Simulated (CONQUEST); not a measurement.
# TiC (Fm-3m) in CONQUEST: reference runs

Aim: a first look at TiC with PBEsol, on the cell as given and on a disturbed one, then over a range of volumes.

Everything below comes from runs of CONQUEST 1.3. Logs are shortened: lines on timing, memory, paths and dates and some standing lists are left out, and cuts for length are marked.

**1. Starting point**

Symmetry: Fm-3m, No. 225, cubic system. The conventional cell has a = 4.331 Å, b = 4.331 Å, c = 4.331 Å, α = 90.00°, β = 90.00°, γ = 90.00°. Around Ti (site symmetry m-3m) lie 6 C at 2.17 Å. C (site symmetry m-3m) is surrounded by 6 Ti at 2.17 Å.

The cell is a database's computed one.

**2. Single point, PBEsol**

Conquest_input reads:

```
IO.Title TiC
IO.Coordinates coords.dat
IO.FractionalAtomicCoords T
IO.Iprint 2
IO.Iprint_init 1
General.NumberOfSpecies 2
General.PseudopotentialType hamann
AtomMove.TypeOfRun static
AtomMove.FullStress T
Grid.GridCutoff 150
DM.SolutionMethod diagon
Diag.MPMesh T
Diag.GammaCentred T
Diag.MPMeshX 9
Diag.MPMeshY 9
Diag.MPMeshZ 6
Diag.kT 0.00183747
minE.SCTolerance 1e-6
SC.MaxIters 100
IO.AtomChargeOutput T
IO.DumpChargeDensity T
IO.DumpESPot T
%block ChemicalSpeciesLabel
1 47.880 Ti
2 12.010 C
%endblock
```

coords.dat reads:

```
    5.7878323138     0.0000000000     0.0000000000
    0.0000000000     5.7878323138     0.0000000000
    0.0000000000     0.0000000000     8.1852309543
4
  0.0000000000   0.0000000000   0.0000000000 1 T T T
  0.5000000000   0.5000000000   0.5000000000 1 T T T
  0.0000000000   0.0000000000   0.5000000000 2 T T T
  0.5000000000   0.5000000000   0.0000000000 2 T T T
```

Potentials or basis: PseudoDojo NC PBEsol, DZP, grid cutoff 150 Ha.

Started as:

```sh
$ OMP_NUM_THREADS=1 Conquest
```

Standard output:

```text
Simulation cell dimensions:     5.7878 a0 x     5.7878 a0 x     8.1852 a0

      Atomic coordinates (a0)
         Atom         X         Y         Z  Species
            1    0.0000    0.0000    0.0000        1
            2    2.8939    2.8939    4.0926        1
            3    0.0000    0.0000    4.0926        2
            4    2.8939    2.8939    0.0000        2

         Monkhorst-Pack mesh:   9 x   9 x   6 gamma-centred
        This calculation includes non-local pseudopotentials,
         with a maximum core radius of      8.22691935

    Job title: TiC
    Job to be run: static calculation

[... 5 lines left out ...]
      Using Fermi-Dirac smearing

    Integration grid size:     32 x   32 x   48

    Integration grid spacing:  0.181 a0 x 0.181 a0 x 0.171 a0

    Number of species:  2
    --------------------------------------------------------
    |   #  mass (au)  Charge (e)  SF Rad (a0)  NSF  Label  |
    --------------------------------------------------------
    |   1     47.880      12.000        8.501   19  Ti     |
    |   2     12.010       4.000        6.511   13  C      |
    --------------------------------------------------------
          SCF tolerance:                 0.00000100
          SCF iterations:               100

    LibXC version:  6. 2. 2
    Using the GGA functional Perdew, Burke & Ernzerhof SOL
    Using the GGA functional Perdew, Burke & Ernzerhof SOL

           radial cut-off to be used is taken to be max PAO cut-off radius for this species:    8.226919

           greatest ang. mom. for making density from PAOs:  2

           radial cut-off to be used is taken to be max PAO cut-off radius for this species:    6.247137

           greatest ang. mom. for making density from PAOs:  2
    Minimum blocs/proc is      768. Maximum blocs/proc is      768
    set_atom_dens: In set_atomic_density, electrons :      32.000000000000
 matrix_size & matrix_size_padH =           64          64

    Screened ion int: energy:     -98.429726862738 Ha

    new_SC_potl: Starting.  Tolerance:  0.10000E-05

    PulayMixSC: Starting Pulay mixing, A_up =  0.500 A_dn =  0.500
    PulayMixSC: Spin non-polarised calculation.
          Harris-Foulkes Energy            :      -130.876740154323983 Ha
          GroundState Energy (E-(1/2)TS)   :      -130.876781658181841 Ha
          Free Energy (E-TS)               :      -130.876823162039727 Ha
          DFT Total Energy                 :      -130.270204033875245 Ha
          Total number of electrons        :        32.000000000000767
    PulayMixSC: Pulay iteration     1 residual:              0.10275E-01
          Harris-Foulkes Energy            :      -130.914981590865068 Ha
          GroundState Energy (E-(1/2)TS)   :      -130.915141834185249 Ha
          Free Energy (E-TS)               :      -130.915302077505430 Ha
          DFT Total Energy                 :      -130.027791391608048 Ha
          Total number of electrons        :        32.000012148658435
    PulayMixSC: Pulay iteration     2 residual:              0.12790E-01
          Harris-Foulkes Energy            :      -130.726628022697298 Ha
          GroundState Energy (E-(1/2)TS)   :      -130.726696884152631 Ha
          Free Energy (E-TS)               :      -130.726765745607963 Ha
          DFT Total Energy                 :      -130.723581017651100 Ha
          Total number of electrons        :        32.000010963819065
    PulayMixSC: Pulay iteration     3 residual:              0.12471E-02
          Harris-Foulkes Energy            :      -130.725421126813359 Ha
          GroundState Energy (E-(1/2)TS)   :      -130.725501710128754 Ha
          Free Energy (E-TS)               :      -130.725582293444148 Ha
          DFT Total Energy                 :      -130.725182409013712 Ha
          Total number of electrons        :        32.000014147290223
    PulayMixSC: Pulay iteration     4 residual:              0.64167E-03
          Harris-Foulkes Energy            :      -130.725347348063394 Ha
          GroundState Energy (E-(1/2)TS)   :      -130.725430068451402 Ha
          Free Energy (E-TS)               :      -130.725512788839382 Ha
          DFT Total Energy                 :      -130.725144745847047 Ha
          Total number of electrons        :        32.000016260823472
    PulayMixSC: Pulay iteration     5 residual:              0.22077E-03
          Harris-Foulkes Energy            :      -130.725272145111120 Ha
          GroundState Energy (E-(1/2)TS)   :      -130.725352190713807 Ha
          Free Energy (E-TS)               :      -130.725432236316522 Ha
          DFT Total Energy                 :      -130.725269507028202 Ha
          Total number of electrons        :        32.000017385139223
    PulayMixSC: Pulay iteration     6 residual:              0.23893E-04
          Harris-Foulkes Energy            :      -130.725272191874950 Ha
          GroundState Energy (E-(1/2)TS)   :      -130.725351933502083 Ha
          Free Energy (E-TS)               :      -130.725431675129244 Ha
          DFT Total Energy                 :      -130.725271973935378 Ha
          Total number of electrons        :        32.000017335981319
    PulayMixSC: Pulay iteration     7 residual:              0.76071E-05
          Harris-Foulkes Energy            :      -130.725271970413928 Ha
          GroundState Energy (E-(1/2)TS)   :      -130.725351625708754 Ha
          Free Energy (E-TS)               :      -130.725431281003580 Ha
          DFT Total Energy                 :      -130.725271970123003 Ha
          Total number of electrons        :        32.000017956868859
    PulayMixSC: Pulay iteration     8 residual:              0.23691E-06
    PulayMixSC: Reached SCF tolerance of  0.23691E-06 after      8 iterations
      | Number of electrons      =        32.000018
      |* band energy as 2Tr[K.H] =       -35.913673976545532 Ha
      |  screened ion-ion energy =       -98.429726862738221 Ha
      |  Ha correction           =         1.070262140415389 Ha
      |  XC correction           =         2.547873999184112 Ha
      | GS Energy as E-(1/2)TS   =      -130.725351625708754 Ha
      | Free Energy as E-TS      =      -130.725431281003580 Ha
      |* Harris-Foulkes energy   =      -130.725271970413928 Ha
      |* DFT total energy        =      -130.725271970123003 Ha
      |  estimated accuracy      =        -0.000000000290925 Ha

    force: Forces on atoms (Ha/a0)
    force:  Atom   X              Y              Z
    force:     1   0.0000000000  -0.0000000000   0.0000000000
    force:     2   0.0000000000  -0.0000000000   0.0000000000
    force:     3  -0.0000000000  -0.0000000000  -0.0000000000
    force:     4  -0.0000000000  -0.0000000000   0.0000000000

    force: Maximum force :        0.00000000(Ha/a0) on atom         1 in z direction
    force: Force Residual:        0.00000000 Ha/a0
    force: Total stress:          4.77354996     0.00000000     0.00000000 GPa
                             0.00000000     4.77354996     0.00000000
                             0.00000000     0.00000000     5.07983320
    force: Average pressure:     -4.87564438 GPa

    force: Finished force
    get_E_and_F: Change in energy during last step of electronic optimisation:  0.22146E-06

    BIBLIOGRAPHY: Please consider citing the following references in the conquest.bib file

    CONQUEST:         Bowler2002pt, Miyazaki2004, Nakata2020
    Basis:            Bowler2019
    DM:               Bowler:2006xr
    Pseudopotentials: Hamann2013, Bowler2019
    XC references from LibXC:
```

Run time: 3.3 min. Hardware: 1 thread of Intel Xeon Platinum 8488C (Sapphire Rapids), shared host; peak memory 0.94 GiB.

Results:

```
Free energy            : -3557.2202 eV
Pressure               : -4.9 GPa
Band gap on the k mesh : none (metal or under the smearing width)
Mulliken charges       : Ti +1.13; C -1.13 e
```

Caveat: Mulliken charges move with the basis; the box holds several primitive cells, so bands are folded and the points are those of the box's own zone; the basis of atomic orbitals isn't converged, which shifts pressures, moduli and gaps; the run breaks the cell's symmetry a little.

**3. Single point, PBEsol (atoms moved at random, drawn with an rms of 0.05 Å)**

Conquest_input, as its differences from that of step 2:

```diff
@@ -20,4 +20,2 @@
 IO.AtomChargeOutput T
-IO.DumpChargeDensity T
-IO.DumpESPot T
 %block ChemicalSpeciesLabel
```

coords.dat reads:

```
    5.7878323138     0.0000000000     0.0000000000
    0.0000000000     5.7878323138     0.0000000000
    0.0000000000     0.0000000000     8.1852309543
4
  0.4946300000   0.4802740000   0.5018080000 1 T T T
  0.9946300000   0.9802740000   0.0018080000 1 T T T
  0.0100860000   0.9884780000   0.4959120000 2 T T T
  0.5100860000   0.4884780000   0.9959120000 2 T T T
```

Potentials or basis: PseudoDojo NC PBEsol, DZP, grid cutoff 150 Ha.

Started as:

```sh
$ OMP_NUM_THREADS=1 Conquest
```

Wall time 3.4 min (1 thread of Intel Xeon Platinum 8488C (Sapphire Rapids), shared host); peak memory 0.94 GiB.

It converged, with:

* Free energy: -3557.1857 eV
* Pressure: -4.3 GPa
* Largest force: 0.597 eV/Å
* Band gap on the k mesh: none (metal or under the smearing width)
* Mulliken charges: Ti +1.13; C -1.13 e

Forces in eV/Å, atoms in the order of the input:
```
Ti   0.482  0.248 -0.250
Ti   0.482  0.248 -0.250
C   -0.470 -0.242  0.256
C   -0.470 -0.242  0.256
```

Levels at points of the mesh, in eV from the Fermi level:
| k point | band 14 | band 15 | band 16 | band 17 | band 18 | band 19 |
| --- | --- | --- | --- | --- | --- | --- |
| (0.00, 0.00, 0.00) | 0.05 | 0.49 | 0.53 | 0.61 | 1.27 | 1.55 |
| (0.00, 0.00, 0.50) | -0.87 | -0.45 | -0.45 | -0.26 | -0.26 | 2.19 |

Caveat: Mulliken charges move with the basis; the box holds several primitive cells, so bands are folded and the points are those of the box's own zone; the basis of atomic orbitals isn't converged, which shifts pressures, moduli and gaps.

**4. Equation of state, PBEsol, 9.55 Å³/atom (volume scaled by 0.94)**

Conquest_input, as its differences from that of step 3:

```diff
@@ -9,3 +9,5 @@
 AtomMove.FullStress T
-Grid.GridCutoff 150
+Grid.PointsAlongX 32
+Grid.PointsAlongY 32
+Grid.PointsAlongZ 48
 DM.SolutionMethod diagon
```

coords.dat reads:

```
    5.6696801341     0.0000000000     0.0000000000
    0.0000000000     5.6696801341     0.0000000000
    0.0000000000     0.0000000000     8.0181385396
4
  0.0000000000   0.0000000000   0.0000000000 1 T T T
  0.5000000000   0.5000000000   0.5000000000 1 T T T
  0.0000000000   0.0000000000   0.5000000000 2 T T T
  0.5000000000   0.5000000000   0.0000000000 2 T T T
```

Potentials or basis: PseudoDojo NC PBEsol, DZP, grid of 32 × 32 × 48 points.

Started as:

```sh
$ OMP_NUM_THREADS=1 Conquest
```

Wall time 2.9 min (1 thread of Intel Xeon 6975P-C (Granite Rapids), shared host); peak memory 1 GiB.

It converged, with:

```yaml
Free_energy: -3557.1676 eV
Pressure: 12.5 GPa
Band_gap_on_the_k_mesh: none (metal or under the smearing width)
Mulliken_charges: Ti +1.09; C -1.09 e
```

Caveat: Mulliken charges move with the basis; the basis of atomic orbitals isn't converged, which shifts pressures, moduli and gaps; the run breaks the cell's symmetry a little.

(Continued in part 2 of 2.)
